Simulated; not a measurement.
# TiOs: do energies and stresses tell the same story?

Computed with an electronic-structure code, DFT PBEsol, scalar-relativistic, plane waves, PAW.

Cutoff 420 eV; k points 14×14×14 on the computed 2-atom cell (Γ-centred); Gaussian smearing, width 0.10 eV; no spin polarisation.

Relaxed cell: Pm-3m, a = 3.062 Å, b = 3.062 Å, c = 3.062 Å, α = 90.00°, β = 90.00°, γ = 90.00°, 2 atoms in the primitive cell. Whether it is the stable form of this composition wasn't checked.

Energies at zero smearing and pressures from the stress tensor, at volumes with shape and atoms relaxed:
```tsv
V (Å³/atom)	E − E(first) (meV/atom)	P (GPa)
12.633	0.00	44.44
13.063	-100.37	30.63
13.494	-166.53	18.81
13.925	-203.23	8.67
14.355	-214.61	0.00
14.786	-204.44	-7.39
15.217	-175.90	-13.71
15.791	-113.84	-20.69
```

**Question.** Check P = −dE/dV between neighbouring volumes, and get the bulk modulus from the pressures alone.

**Answer.** With 1 eV/Å³ = 160.2 GPa:
```json
{"middle V (Å³/atom)": "12.848", "−ΔE/ΔV (GPa)": "37.339", "mean P (GPa)": "37.538"}
{"middle V (Å³/atom)": "13.279", "−ΔE/ΔV (GPa)": "24.614", "mean P (GPa)": "24.724"}
{"middle V (Å³/atom)": "13.709", "−ΔE/ΔV (GPa)": "13.653", "mean P (GPa)": "13.744"}
{"middle V (Å³/atom)": "14.140", "−ΔE/ΔV (GPa)": "4.235", "mean P (GPa)": "4.340"}
{"middle V (Å³/atom)": "14.571", "−ΔE/ΔV (GPa)": "-3.782", "mean P (GPa)": "-3.694"}
{"middle V (Å³/atom)": "15.001", "−ΔE/ΔV (GPa)": "-10.619", "mean P (GPa)": "-10.549"}
{"middle V (Å³/atom)": "15.504", "−ΔE/ΔV (GPa)": "-17.315", "mean P (GPa)": "-17.197"}
```

The two differ by 0.20 GPa at most. The mean of two end pressures misses the average over a step by about ΔV² P″/12, up to 0.17 GPa here; with that taken off 0.04 GPa remains. The stress is the derivative of the free energy, not of the energy at zero smearing, and with free energies 0.01 GPa remains. Around V = 14.355 Å³/atom, the two neighbours give B = −V ΔP/ΔV = 14.355 × 16.07 / 0.861 = 267.8 GPa, against B0 = 266.1 GPa from the Birch–Murnaghan fit of the energies.

Spin–orbit coupling is left out, which can shift energies with elements as heavy as these.

Wall time of the runs with 2 atoms in the input, where recorded: PBEsol single point (5 runs), 3.8 to 23 s each on one thread of Arm Neoverse V1; PBEsol cell relaxation, 20 s on one thread of Intel Xeon Platinum 8259CL (Skylake/Cascade Lake). Launch command: `dft run input.yaml --threads 1 --pin off --max-ram 2560MiB --backend cpu --events-out ev --progress --plain --runs-dir out`. The times give a sense of scale, and aren't a controlled comparison. The hosts were shared with other jobs. The program was a development build.
